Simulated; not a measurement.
# AgBr: properties at the relaxed cell

This session takes AgBr and sets out to relax it again with other functionals.

The COD entry's cell or inner coordinates are ideal or old and differ from later refinements, so a difference from it is no clean test against experiment.

Program: an electronic-structure code. Level of theory: DFT PBE, scalar-relativistic, plane waves, PAW. These are calculated values, not measurements.

2 further runs of the same task are left out: 2 set aside as unsound or not needed.

**Experimental background.**

The firmest quantities here are the spin-orbit separations in X-ray photoemission from powders, since a rigid shift of the energy scale leaves them unchanged. The Br 3d separation is about 1.1 eV in a hydrothermal powder with metallic silver at its surface [4] and about 1.2 eV in solvothermal microcrystals made from LiBr with PVP [3]. The latter also give an Ag 3d separation of 6.0 eV [3].

The absolute Br 3d₅/₂ and 3d₃/₂ binding energies differ more: 67.9 and 69.0 eV for the hydrothermal powder [4], against 66.8 and 68.0 eV for the microcrystals, referred to C 1s at 284.6 eV [3]. Charge referencing may account for much of the offset. On the same scale, the microcrystals give Ag 3d₅/₂ at 367.5 eV and 3d₃/₂ at 373.5 eV, assigned to Ag⁺ in AgBr or Ag₂O [3]. The spin-orbit labels printed in [3] are interchanged and are corrected here.

For the optical gap, an absorption edge near 470 nm in precipitated particles converts to 2.64 eV [2], close to the usual indirect gap of about 2.6 eV. Lattice vibrations lower this gap relative to a static-lattice calculation.

Two gap values are more doubtful. Diffuse reflectance of microcrystals made from KBr gives about 2.40 eV [3], which is low for AgBr. A Tauc plot of (Ahν)² for a precipitated powder gives 2.60 eV [1], but that form presumes direct transitions, which in AgBr begin far higher.

Sources

[1] "Hydrothermal and Co-Precipitation Combined with Photo-Reduced Preparation of Ag/AgBr/MgBi2O6 Composites for Visible Light Degradation Toward Organics" (2024, doi:10.3390/nano14231865)
[2] "Magnetically Separable Fe3O4/AgBr Hybrid Materials: Highly Efficient Photocatalytic Activity and Good Stability" (2015, doi:10.1186/s11671-015-0952-x)
[3] "Shape tailoring of AgBr microstructures: effect of the cations of different bromide sources and applied surfactants" (2021, doi:10.1039/d0ra09144h)
[4] "Photocatalytic degradation of 2,4-dichlorophenol using nanomaterials silver halide catalysts" (2024, doi:10.1007/s11356-024-31921-1)

The values used for the comparison:

From a printed reference work, data compilation, for a bulk crystal of AgBr at 299.15 K: lattice constant a 5.7745 Å.

The runs below are set against these values where they give the same quantity.

## (1) The structure to begin with

It takes space group Fm-3m (No. 225, cubic). Conventional cell: a = 5.843 Å, b = 5.843 Å, c = 5.843 Å, α = 90.00°, β = 90.00°, γ = 90.00°. Around Ag (site symmetry m-3m) lie 6 Br at 2.92 Å. Around Br (site symmetry m-3m) lie 6 Ag at 2.92 Å.

As a file:

```xyz
2
Lattice="0.0000 2.9217 2.9217 2.9217 0.0000 2.9217 2.9217 2.9217 0.0000" Properties=species:S:1:pos:R:3 pbc="T T T"
Ag    0.0000    0.0000    0.0000
Br    2.9217    2.9217    2.9217
```

It is the result of an earlier relaxation at this level (volume 24.94 Å³/atom; gap on the mesh: 0.69 eV).

## (2) Relaxing with LDA

input.yaml reads:

```yaml
crystal:
  lattice:
    - [0.0, 2.9216612883, 2.9216612883]
    - [2.9216612883, 0.0, 2.9216612883]
    - [2.9216612883, 2.9216612883, 0.0]
  atoms:
    - { symbol: Ag, position: [0.0, 0.0, 0.0] }
    - { symbol: Br, position: [0.5, 0.5, 0.5] }
basis:
  ecutwfc: 420
kpoints:
  mp_grid: { grid: [8, 8, 8] }
hamiltonian:
  xc: lda
scf:
  occupations: { method: gaussian, width: 0.02 }
output:
  forces: true
  stress: true
  eigenvalues: true
  write_density: true
  write_potential: true
  elf: true
  volumetric_format: npy
relax:
  adjacent_minimum: "off"
  f_tol: 0.005
  max_steps: 50
  cell: { stress_tol: 0.05 }
```

Run with:

```bash
dft run input.yaml --threads 1 --pin off --max-ram 2560MiB --backend cpu --events-out ev --progress --plain --runs-dir out
```

Standard output:

```text
Warning: RAYON_NUM_THREADS=1 ignored (pool sized by the plan → 1); use --threads N
Engine: dft, aarch64-unknown-linux-gnu
Pseudopotentials: kind: paw
Pseudopotential: Ag, paw, valence charge 19, recommended cutoff 420 eV (normal), Ag.paw
Pseudopotential: Br, paw, valence charge 7, recommended cutoff 420 eV (normal), Br.paw
Functional definition: SPW92
  exchange = slater_x
  correlation = pw_c
Crystal: 2 atoms, lattice volume = 49.879 Å³
Basis set: ecut = 420 eV, 941 PW (Γ)
Bands: 17, of which v1, the nominal top of the filled ones, is band 13 counted from 1 (12 counted from 0)
Symmetry: 48 space group operations
Space group: Fm-3m (ITA 225), of the structure as read, at distance tolerance 3.7e-5 Å
k-points: 29 of 512
Non-local potential: Ag, projectors of the file, l = 0: 3, l = 1: 2, l = 2: 2, l = 3: 1
Non-local potential: Br, projectors of the file, l = 0: 2, l = 1: 2, l = 2: 2
PAW form: soft (Blöchl's): semilocal exchange-correlation on the pseudo side does not see the compensation charge
PAW frozen core: Ag, regenerated for the run's functional, and the local potential with it (the file was generated under x = pbe(κ = 0.804, μ = 0.2195149727645171), c = pbe(β = 0.06672455060314922))
PAW frozen core: Br, regenerated for the run's functional, and the local potential with it (the file was generated under x = pbe(κ = 0.804, μ = 0.2195149727645171), c = pbe(β = 0.06672455060314922))
PAW one-centre angular grid: Ag, 590 points (default); XC on 64 Gauss nodes
PAW one-centre angular grid: Br, 110 points (default); XC on 64 Gauss nodes
Initial density: superposition of atomic densities (neutral atoms: chi_scale 0, normalization atom), corrected by the library's trained network
Initial wavefunctions: pseudopotential atomic-orbital guess
Functional: x = slater, c = lda
SCF iter   1: F=—  HF=-10152.342471 eV  |F-HF|=—  |Δ(HF+E_count)|=         —  Δρ=8.96e-3  dr2=3.35e-2  ethr=1.77e-3  ⟨swp⟩=5.1  Hψ=2433  notcnv=0
preconditioner: auto → none  [insulator: Δε(μ)=0.291 eV  Ē_g=10.123 eV  σ=0.020 eV  W_gap=1.00  n_scr=14 (ndim 8)  ℏωp=22.3 eV  f_vac=0.028  D(μ)=0.00/eV (n_scr^D=0)  ε∞_Penn≈5.9]
SCF iter   2: F=—  HF=-10152.335749 eV  |F-HF|=—  |Δ(HF+E_count)|=   6.72e-3  Δρ=4.29e-3  dr2=6.09e-3  ethr=1.29e-4  ⟨swp⟩=3.0  Hψ=1204  notcnv=0
SCF iter   3: F=—  HF=-10152.334002 eV  |F-HF|=—  |Δ(HF+E_count)|=   1.75e-3  Δρ=1.75e-3  dr2=7.35e-4  ethr=2.34e-5  ⟨swp⟩=2.9  Hψ=951  notcnv=0
SCF iter   4: F=—  HF=-10152.333820 eV  |F-HF|=—  |Δ(HF+E_count)|=   1.82e-4  Δρ=5.00e-4  dr2=7.82e-5  ethr=2.83e-6  ⟨swp⟩=2.5  Hψ=754  notcnv=0
SCF iter   5: F=—  HF=-10152.333776 eV  |F-HF|=—  |Δ(HF+E_count)|=   4.42e-5  Δρ=4.35e-5  dr2=4.62e-7  ethr=3.01e-7  ⟨swp⟩=1.2  Hψ=509  notcnv=0
SCF iter   6: F=-10152.333776 eV  HF=-10152.333776 eV  |F-HF|=2.67e-9  |Δ(HF+E_count)|=   1.56e-7  Δρ=5.17e-6  dr2=7.57e-9  ethr=3.85e-10  ⟨swp⟩=10.7  Hψ=3772  notcnv=0
SCF 1 converged in 6 iterations: F = -10152.333776 eV  dr2 = 7.57e-9
relax step   1: F+E_penalty+E_count = -10152.33377607 eV  Δ(F+E_penalty+E_count) = +0.000e0 eV  max|allowed force component| = 5.489e-30 eV/Å  Δτ_max = 0.0000 Å  P = -6.013 GPa  Ω = 49.879 Å³  (6 SCF iters, dr2 threshold 1.00e-7 eV, accepted)
Crystal: 2 atoms, lattice volume = 42.934 Å³
Basis set: ecut = 420 eV, 869 PW (Γ)
Initial density: handed on by an earlier stage of this run
Initial wavefunctions: those handed on with the density
iter 1 solved again at ethr=1.02e-5 eV; its pass at ethr=3.10e-3 eV (dr2=2.65e-3 eV) is discarded
SCF iter   1: F=—  HF=-10152.472092 eV  |F-HF|=—  |Δ(HF+E_count)|=         —  Δρ=2.52e-3  dr2=2.67e-3  ethr=1.02e-5  ⟨swp⟩=2.5  Hψ=3699  notcnv=0
preconditioner: auto → none  [insulator: Δε(μ)=0.385 eV  Ē_g=10.968 eV  σ=0.020 eV  W_gap=1.00  n_scr=14 (ndim 8)  ℏωp=24.0 eV  f_vac=0.003  D(μ)=0.00/eV (n_scr^D=0)  ε∞_Penn≈5.8]
SCF iter   2: F=—  HF=-10152.471294 eV  |F-HF|=—  |Δ(HF+E_count)|=   7.97e-4  Δρ=1.40e-3  dr2=4.84e-4  ethr=1.02e-5  ⟨swp⟩=2.2  Hψ=768  notcnv=0
SCF iter   3: F=—  HF=-10152.471219 eV  |F-HF|=—  |Δ(HF+E_count)|=   7.54e-5  Δρ=6.00e-4  dr2=1.92e-4  ethr=1.86e-6  ⟨swp⟩=2.0  Hψ=870  notcnv=0
SCF iter   4: F=—  HF=-10152.471154 eV  |F-HF|=—  |Δ(HF+E_count)|=   6.48e-5  Δρ=1.28e-4  dr2=5.22e-6  ethr=7.39e-7  ⟨swp⟩=2.1  Hψ=713  notcnv=0
SCF iter   5: F=-10152.471153 eV  HF=-10152.471153 eV  |F-HF|=6.09e-8  |Δ(HF+E_count)|=   1.01e-6  Δρ=2.99e-5  dr2=1.62e-7  ethr=7.69e-10  ⟨swp⟩=8.7  Hψ=3869  notcnv=0
SCF 2 converged in 5 iterations: F = -10152.471153 eV  dr2 = 1.62e-7
relax step   2: F+E_penalty+E_count = -10152.47115316 eV  Δ(F+E_penalty+E_count) = -1.374e-1 eV  max|allowed force component| = 4.207e-30 eV/Å  Δτ_max = 0.0000 Å  P = +0.901 GPa  Ω = 42.934 Å³  energy of the carried Pulay correction = +1.264e-3 eV  (5 SCF iters, dr2 threshold 2.00e-7 eV, accepted)
Crystal: 2 atoms, lattice volume = 43.727 Å³
iter 1 solved again at ethr=1.15e-7 eV; its pass at ethr=3.10e-3 eV (dr2=3.00e-5 eV) is discarded
SCF iter   1: F=—  HF=-10152.472469 eV  |F-HF|=—  |Δ(HF+E_count)|=         —  Δρ=3.15e-4  dr2=2.84e-5  ethr=1.15e-7  ⟨swp⟩=3.1  Hψ=3648  notcnv=0
preconditioner: auto → none  [insulator: Δε(μ)=0.381 eV  Ē_g=10.860 eV  σ=0.020 eV  W_gap=1.00  n_scr=14 (ndim 8)  ℏωp=23.8 eV  f_vac=0.009  D(μ)=0.00/eV (n_scr^D=0)  ε∞_Penn≈5.8]
SCF iter   2: F=—  HF=-10152.472461 eV  |F-HF|=—  |Δ(HF+E_count)|=   7.39e-6  Δρ=1.37e-4  dr2=5.61e-6  ethr=1.09e-7  ⟨swp⟩=1.0  Hψ=493  notcnv=0
SCF iter   3: F=—  HF=-10152.472460 eV  |F-HF|=—  |Δ(HF+E_count)|=   1.33e-6  Δρ=4.47e-5  dr2=7.59e-7  ethr=2.16e-8  ⟨swp⟩=2.5  Hψ=725  notcnv=0
SCF iter   4: F=-10152.472460 eV  HF=-10152.472460 eV  |F-HF|=1.58e-8  |Δ(HF+E_count)|=   2.20e-7  Δρ=9.06e-6  dr2=1.90e-8  ethr=7.69e-10  ⟨swp⟩=11.0  Hψ=3832  notcnv=0
SCF 3 converged in 4 iterations: F = -10152.472460 eV  dr2 = 1.90e-8
relax step   3: F+E_penalty+E_count = -10152.47245977 eV  Δ(F+E_penalty+E_count) = -1.307e-3 eV  max|allowed force component| = 4.700e-30 eV/Å  Δτ_max = 0.0000 Å  P = -0.288 GPa  Ω = 43.727 Å³  energy of the carried Pulay correction = +1.111e-3 eV  (4 SCF iters, dr2 threshold 2.00e-7 eV, accepted)
Crystal: 2 atoms, lattice volume = 43.532 Å³
iter 1 solved again at ethr=2.28e-8 eV; its pass at ethr=3.10e-3 eV (dr2=5.93e-6 eV) is discarded
SCF iter   1: F=—  HF=-10152.472679 eV  |F-HF|=—  |Δ(HF+E_count)|=         —  Δρ=7.92e-5  dr2=1.75e-6  ethr=2.28e-8  ⟨swp⟩=3.0  Hψ=3248  notcnv=0
preconditioner: auto → none  [insulator: Δε(μ)=0.382 eV  Ē_g=10.884 eV  σ=0.020 eV  W_gap=1.00  n_scr=14 (ndim 8)  ℏωp=23.9 eV  f_vac=0.009  D(μ)=0.00/eV (n_scr^D=0)  ε∞_Penn≈5.8]
SCF iter   2: F=—  HF=-10152.472679 eV  |F-HF|=—  |Δ(HF+E_count)|=   4.47e-7  Δρ=3.31e-5  dr2=3.39e-7  ethr=6.72e-9  ⟨swp⟩=1.2  Hψ=573  notcnv=0
SCF iter   3: F=-10152.472678 eV  HF=-10152.472678 eV  |F-HF|=9.28e-8  |Δ(HF+E_count)|=   6.22e-8  Δρ=1.63e-5  dr2=1.03e-7  ethr=7.69e-10  ⟨swp⟩=10.7  Hψ=3735  notcnv=0
SCF 4 converged in 3 iterations: F = -10152.472678 eV  dr2 = 1.03e-7
relax step   4: F+E_penalty+E_count = -10152.47267840 eV  Δ(F+E_penalty+E_count) = -2.186e-4 eV  max|allowed force component| = 1.939e-30 eV/Å  Δτ_max = 0.0000 Å  P = -0.009 GPa  Ω = 43.532 Å³  energy of the carried Pulay correction = +1.148e-3 eV  (3 SCF iters, dr2 threshold 2.00e-7 eV, accepted)
Initial wavefunctions: pseudopotential atomic-orbital guess (no wavefunctions were taken with the density)
iter 1 solved again at ethr=5.75e-8 eV; its pass at ethr=3.10e-3 eV (dr2=1.49e-5 eV) is discarded
SCF iter   1: F=—  HF=-10152.471398 eV  |F-HF|=—  |Δ(HF+E_count)|=         —  Δρ=1.99e-4  dr2=2.05e-6  ethr=5.75e-8  ⟨swp⟩=4.2  Hψ=4125  notcnv=0
preconditioner: auto → none  [insulator: Δε(μ)=0.382 eV  Ē_g=10.884 eV  σ=0.020 eV  W_gap=1.00  n_scr=14 (ndim 8)  ℏωp=23.9 eV  f_vac=0.007  D(μ)=0.00/eV (n_scr^D=0)  ε∞_Penn≈5.8]
SCF iter   2: F=—  HF=-10152.471408 eV  |F-HF|=—  |Δ(HF+E_count)|=   9.72e-6  Δρ=9.79e-5  dr2=6.89e-7  ethr=7.89e-9  ⟨swp⟩=2.0  Hψ=857  notcnv=0
SCF iter   3: F=—  HF=-10152.471408 eV  |F-HF|=—  |Δ(HF+E_count)|=   4.32e-7  Δρ=4.00e-5  dr2=5.72e-7  ethr=2.65e-9  ⟨swp⟩=2.0  Hψ=730  notcnv=0
SCF iter   4: F=—  HF=-10152.471408 eV  |F-HF|=—  |Δ(HF+E_count)|=   1.78e-7  Δρ=5.07e-6  dr2=4.73e-9  ethr=2.20e-9  ⟨swp⟩=2.4  Hψ=799  notcnv=0
SCF iter   5: F=—  HF=-10152.471408 eV  |F-HF|=—  |Δ(HF+E_count)|=  5.60e-10  Δρ=1.50e-6  dr2=2.29e-10  ethr=1.82e-11  ⟨swp⟩=2.3  Hψ=803  notcnv=0
SCF iter   6: F=-10152.471408 eV  HF=-10152.471408 eV  |F-HF|=3.64e-12  |Δ(HF+E_count)|=  3.27e-11  Δρ=9.51e-8  dr2=1.36e-12  ethr=1.00e-12  ⟨swp⟩=5.0  Hψ=2644  notcnv=0
SCF 5 converged in 6 iterations: F = -10152.471408 eV  dr2 = 1.36e-12
relax step   5: F+E_penalty+E_count = -10152.47140826 eV  Δ(F+E_penalty+E_count) = +1.270e-3 eV  max|allowed force component| = 1.841e-30 eV/Å  Δτ_max = 0.0000 Å  P = -0.008 GPa  Ω = 43.532 Å³  stress off target by 7.52e-3 GPa  SCF on the basis re-selected at this cell (its energy is not comparable with the rows above)  (6 SCF iters)
basis re-selected at this cell: Δ(F+E_penalty+E_count) = +1.270e-3 eV, ΔP = +0.001 GPa vs the last step (what re-selecting the basis moved, of the pressure what is left beyond the Pulay correction that the steps carried, after the strain that the cell walked since its last selection, with what the two solves' SCF thresholds leave and, on support functions, any second-order correction that the steps lacked; it is no measure of the basis error at this ecutwfc). The dense FFT grid was sized anew with the basis: this SCF ran on 27×27×27 points, the steps before it on 30×30×30, so part of this shift can come from that change (see relax.cell in the input reference). This SCF's stress stands 7.52e-3 GPa from its target on what of the cell is left free (relax.cell.stress_tol is 5.00e-2 GPa) and its largest allowed force component is 1.84e-30 eV/Å (relax.f_tol is 5.00e-3 eV/Å): within both
SCF converged after 6 iterations
Free energy (F): -10152.471408 eV
Harris-Foulkes:  -10152.471408 eV  (|F-HF|=3.64e-12)
Internal energy: -10152.471408 eV  (E = F + TS)
E sigma→0 (E₀):  -10152.471408 eV
Fermi energy:    9.533818 eV
--- Per-component energies (eV) ---
  E_band       = -341.974446
  E_kinetic    = 663.112236
  E_local      = -3207.013608  (includes V_loc(G=0)·N_el)
  E_nonlocal   = 161.715870
  E_hartree    = 1404.133489
  E_xc         = -443.719585
  E_vxc        = -337.986829  (∫ρ·V_xc dr)
  E_paw        = -5934.213876  (= ΣΔE_a)
  E_vpaw       = -430.069384  (= ΣTr[D̂ρ^β])
  E_aug_tail   = 0.000265  (compensation charges beyond the density's cutoff)
  E_ewald      = -2797.417517
  E_core_change = 0.931319  (= ΣΔE_core)
  E_smearing   = -0.000000  (= −TS)
  E_closure    = 0.000000  (closes the sum)
  Σ components = -10152.471408   (vs F -10152.471408, Δ=0.00e0)
--- Forces (eV/Å), atoms counted from 1 ---
  atom   1  Ag    -0.00000000     0.00000000     0.00000000
  atom   2  Br     0.00000000     0.00000000     0.00000000
  max |Σ_I F_I| component: 3.62e-30 eV/Å
--- Stress (GPa, compression-positive) ---
       -0.007519       0.000000       0.000000
        0.000000      -0.007519      -0.000000
        0.000000      -0.000000      -0.007519
  P = ⅓ Tr σ = -0.0075 GPa (-0.075 kbar)
--- Band table (eV; the first three rows and the last of 29) ---
  k-point 0: bands = ["-80.9608", "-44.5524", "-44.5524", "-44.5524", "-6.3703", "6.0936", "6.0936", "6.0936", "6.0958", "6.0958", "7.0995", "7.0995", "7.0995", "9.7239", "19.1809", "19.1809", "19.1809"]
  k-point 1: bands = ["-80.9608", "-44.5528", "-44.5525", "-44.5525", "-6.2931", "5.6502", "5.6502", "5.6823", "6.1475", "6.1475", "6.6959", "7.6304", "7.6304", "10.6760", "17.7010", "18.7935", "18.7935"]
  k-point 2: bands = ["-80.9607", "-44.5538", "-44.5526", "-44.5526", "-6.0963", "4.5386", "5.0730", "5.0730", "6.2812", "6.2812", "6.6641", "8.4328", "8.4328", "12.0882", "16.3177", "17.3871", "17.3871"]
  k-point 28: bands = ["-80.9607", "-44.5542", "-44.5542", "-44.5535", "-5.7183", "4.5067", "4.7354", "4.7354", "6.6116", "6.6497", "6.7026", "6.7026", "7.4794", "13.0730", "16.2867", "16.8656", "16.8656"]
--- Relaxed structure (4 steps of the walk, 4 accepted, 1 SCFs on fresh bases) ---
  F+E_penalty+E_count = -10152.47140826 eV   max|allowed force component| = 1.841e-30 eV/Å   (the final SCF, on the basis selected at the relaxed cell)
  cell:  # Å, volume = 43.5321 Å³
    - [2.292917414803016e-34, 2.792072433011224, 2.792072433011224]
    - [2.792072433011224, 2.8979928437093683e-34, 2.792072433011224]
    - [2.792072433011224, 2.792072433011224, 3.503068272615724e-35]
  atoms:
    - { symbol: Ag, position: [2.4032969246086445e-35, -1.5106437811835643e-35, -1.7853062868530184e-35] }
    - { symbol: Br, position: [0.5, 0.5, 0.5] }
```

It took 8 s on 1 thread of Arm Neoverse V1, shared host; peak memory 0.3 GiB.

The steps of the relaxation:

```
step  energy from step 1 (eV/cell)  largest force component (eV/Å)  pressure (GPa)  volume (Å³)
   1                        0.0000                          0.0000           -6.01        49.88
   2                       -0.1374                          0.0000            0.90        42.93
   3                       -0.1387                          0.0000           -0.29        43.73
   4                       -0.1389                          0.0000           -0.01        43.53
   5                       -0.1376                          0.0000           -0.01        43.53
```

Step 1 is the start. Step 5 repeats the geometry before it on a plane-wave basis chosen anew for that cell, so its energy need not be comparable with the rows above.

Lengths and angles in the start's conventional setting:

|  | before | after | change |
| --- | --- | --- | --- |
| a (Å) | 5.843 | 5.584 | -4.4 % |
| b (Å) | 5.843 | 5.584 | -4.4 % |
| c (Å) | 5.843 | 5.584 | -4.4 % |
| volume (Å³/atom) | 24.94 | 21.77 | -12.7 % |
| shortest distance (Å) | 2.922 | 2.792 | -4.4 % |
| space group (0.01 Å) | Fm-3m | Fm-3m | same |

The run keeps the 48 symmetry operations of the start, so it could not have lowered the symmetry.

The maps below are laid out on this run's own conventional cell (a, b, c = 5.584, 5.584, 5.584 Å).

Density in a lattice plane of the grid's cell (edges 5.58 and 5.58 Å, at 0.000 of the third edge), which holds Ag and Br.

Values in e/Å³, 12 rows by 12 columns:
```
 9.97  4.59  0.58  0.20  0.54  1.11  0.94  1.11  0.54  0.20  0.58  4.59
 1.11  0.58  0.18  0.10  0.22  0.54  0.75  0.54  0.22  0.10  0.18  0.58
 0.27  0.20  0.10  0.06  0.10  0.20  0.27  0.20  0.10  0.07  0.10  0.20
 0.75  0.54  0.22  0.10  0.18  0.58  1.11  0.58  0.18  0.10  0.22  0.54
 0.94  1.11  0.54  0.20  0.58  4.59  9.97  4.59  0.58  0.20  0.54  1.11
 0.07  0.94  0.75  0.27  1.11  9.97 21.16  9.97  1.11  0.27  0.75  0.94
 0.94  1.11  0.54  0.20  0.58  4.59  9.97  4.59  0.58  0.20  0.54  1.11
 0.75  0.54  0.22  0.10  0.18  0.58  1.11  0.58  0.18  0.10  0.22  0.54
 0.27  0.20  0.10  0.07  0.10  0.20  0.27  0.20  0.10  0.06  0.10  0.20
 1.11  0.58  0.18  0.10  0.22  0.54  0.75  0.54  0.22  0.10  0.18  0.58
 9.97  4.59  0.58  0.20  0.54  1.11  0.94  1.11  0.54  0.20  0.58  4.59
21.16  9.97  1.11  0.27  0.75  0.94  0.07  0.94  0.75  0.27  1.11  9.97
```
Columns run along the first of these edges and rows up along the second, over one cell in 12 and 12 even steps from the bottom left corner. Atoms in the plane (fractional): Ag at (0.00, 0.00), Ag at (0.50, 0.50), Br at (0.00, 0.50), Br at (0.50, 1.00).

ELF in the same plane.

Ten even steps from ' ' (0.02) to '@' (0.87):
```
%%##**++--..::**@@@@++..  ..++@@@@**::..--++**##
****++--::....++%%@@@@##**##@@@@%%++....::--++**
====--::..  ..--**%%@@@@@@@@@@%%**--..  ..::--==
........      ..--++**######**++--..      ......
::::......      ......::::::......      ......::
####**++--..      ..............      ..--++**##
@@@@@@%%**--..  ..::--======--::..  ..--**%%@@@@
**##@@@@%%++....::--++******++--::....++%%@@@@##
  ..++@@@@**::..--++**##%%##**++--..::**@@@@++..
    --%%@@**::..--++##@@@@@@##++--..::**@@%%--  
  ..++@@@@**::..--++**##%%##**++--..::**@@@@++..
**##@@@@%%++....::--++******++--::....++%%@@@@##
@@@@@@%%**--..  ..::--======--::..  ..--**%%@@@@
####**++--..      ..............      ..--++**##
::::......      ......::::::......      ......::
........      ..--++**######**++--..      ......
====--::..  ..--**%%@@@@@@@@@@%%**--..  ..::--==
****++--::....++%%@@@@##**##@@@@%%++....::--++**
%%##**++--..::**@@@@++..  ..++@@@@**::..--++**##
@@@@##++--..::**@@%%--      --%%@@**::..--++##@@
```
Columns run along the first of these edges and rows up along the second, over one cell in 24 and 20 even steps from the bottom left corner. Atoms in the plane (fractional): Ag at (0.00, 0.00), Ag at (0.50, 0.50), Br at (0.00, 0.50), Br at (0.50, 1.00).

Both are smooth fields of the valence electrons: close to the nuclei they are not physical.

Outside the cores ELF peaks at 0.87 in the shell around Br, 0.8 Å from Br.

(Continued in part 2 of 2.)
